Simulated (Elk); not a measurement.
The system is CaO.

```
Ca O
1.0
     0.00000    2.40356    2.40356
     2.40356    0.00000    2.40356
     2.40356    2.40356    0.00000
Ca O
1 1
Cartesian
  0.0000 0.0000 0.0000
  2.4036 2.4036 2.4036
```

The cell is a database's computed one.

Base run:

* Program: Elk 11.2.3 (patched build)
* Functional: TB-mBJ
* Potentials or basis: APW+lo
* rgkmax: 8
* k mesh: 8 × 8 × 8
* Occupations: fermi-dirac, width 0.05 eV
* Spin: no spin polarisation

Its results: band gap on the k mesh 5.21 eV, indirect (least direct gap 5.53 eV).

The run is repeated on the same cell with these changes: functional from TB-mBJ to r2SCAN; tasks from [0, 21] to [0, 21, 33, 43, 53]. What comes out?

Band gap on the k mesh 3.83 eV, indirect (least direct gap 4.23 eV).

Caveats: this is a model potential without an energy functional, so only levels have meaning (some runs); this program builds an approximate local potential for meta-GGAs, so gaps lie well below those of generalised Kohn-Sham codes, and volumes and moduli can be off by 1 to 2 % and 10 % (some runs).

Wall-clock times with 2 atoms in the input: TB-mBJ band structure, 52 s; r2SCAN band structure, 60 s. They ran on 2 threads of Arm Neoverse V1. Launch command: `OMP_NUM_THREADS=2 elk`. The times give a sense of scale, and aren't a controlled comparison. The hosts were shared with other jobs, which can slow a run.
